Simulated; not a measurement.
# LaF3 (I4/mmm): other levels of theory at one geometry

One table from this session's results is given with a row withheld; the runs are named, their logs left out.

A COD entry behind a cell of this session may itself be a prediction, so a difference from it is no test against experiment.

Program: an electronic-structure code. Level of theory: DFT at several levels, plane waves, PAW. These are calculated values, not measurements.

2 further runs of the same task are left out: 2 that didn't finish. Runs told in other sessions of the task aren't counted.

## The starting structure

It takes space group I4/mmm (No. 139, tetragonal). The conventional cell has a = 3.887 Å, b = 3.887 Å, c = 6.676 Å, α = 90.00°, β = 90.00°, γ = 90.00°. La (site symmetry 4/mmm) is surrounded by 12 F at 2.56 to 2.75 Å. F (site symmetry -4m2) is surrounded by 4 La at 2.56 Å and 4 F at 2.56 Å. F (site symmetry 4/mmm) has 8 F at 2.56 Å and 4 La at 2.75 Å in its first shell of neighbours.

As a file:

```cif
data_structure
_symmetry_space_group_name_H-M 'I4/mmm'
_symmetry_Int_Tables_number 139
_cell_length_a 3.8874
_cell_length_b 3.8874
_cell_length_c 6.6758
_cell_angle_alpha 90.000
_cell_angle_beta 90.000
_cell_angle_gamma 90.000
_cell_volume 100.88
loop_
_atom_site_label
_atom_site_type_symbol
_atom_site_symmetry_multiplicity
_atom_site_Wyckoff_symbol
_atom_site_fract_x
_atom_site_fract_y
_atom_site_fract_z
_atom_site_occupancy
La1 La 2 a 0.00000 0.00000 0.00000 1
F1 F 4 d 0.50000 0.00000 0.25000 1
F2 F 2 b 0.50000 0.50000 0.00000 1
```

An earlier run at PBE left this cell at 12.610 Å³/atom and 0.00 GPa (12×12×12 mesh), mesh gap 4.86 eV.

Levels to run: PBE+SOC; r²SCAN; PBEsol; LDA; HSE06. Hardware: 4 threads of Intel Xeon 6975P-C (Granite Rapids), shared host.

The first run:

input.yaml reads:

```yaml
crystal:
  lattice:
    - [-1.9436857465, 1.9436857465, 3.3378878156]
    - [1.9436857465, -1.9436857465, 3.3378878156]
    - [1.9436857465, 1.9436857465, -3.3378878156]
  atoms:
    - { symbol: La, position: [0.0, 0.0, 0.0] }
    - { symbol: F, position: [0.25, 0.75, 0.5] }
    - { symbol: F, position: [0.75, 0.25, 0.5] }
    - { symbol: F, position: [0.5, 0.5, 0.0] }
basis:
  ecutwfc: 420
  ecutrho_ratio: 4
kpoints:
  mp_grid: { grid: [12, 12, 12] }
hamiltonian:
  xc: pbe
scf:
  occupations: { method: gaussian, width: 0.05 }
output:
  forces: true
  stress: true
  eigenvalues: true
  populations: true
  hubbard: { sites: [{ species: La, l: f }] }
  dos: { projected: true, de: 0.02 }
  write_density: true
  write_potential: true
  elf: true
  volumetric_format: npy
magnetization:
  noncollinear: true
  spin_orbit: true
```

Launch:

```sh
$ dft run input.yaml --threads 4 --pin off --max-ram 7168MiB --backend cpu --events-out ev --progress --plain --runs-dir out
```

Steps of the session up to this table: PBE+SOC; r²SCAN; PBEsol; LDA; HSE06.

One of the session's tables, all rows but one given; the rest of the session is left out.

```
  level  gap on the mesh (eV)  pressure (GPa)
    PBE                  4.86             0.0
    LDA                  4.85           -11.1
 PBEsol                     ?               ?
PBE+SOC                  4.85             0.0
 r²SCAN                  5.67            -3.5
  HSE06                  7.38            -3.1
```

Estimate the missing values for PBEsol.

**Answer.** gap on the mesh (eV): 4.87; pressure (GPa): -6.1. In the column «gap on the mesh (eV)» it lies between PBE (4.86) and r²SCAN (5.67).

The pressure runs from -11.1 GPa (LDA) to 0.0 GPa (PBE+SOC); a negative pressure means that level wants a smaller cell, a positive one a larger cell. The gap is widest with HSE06 (7.38 eV) and narrowest with LDA (4.85 eV). Total energies of different levels have different zeros and can't be compared.

Limits of these values: Warnings in the runs' records: stress scf threshold loose, stress exchange threshold loose.
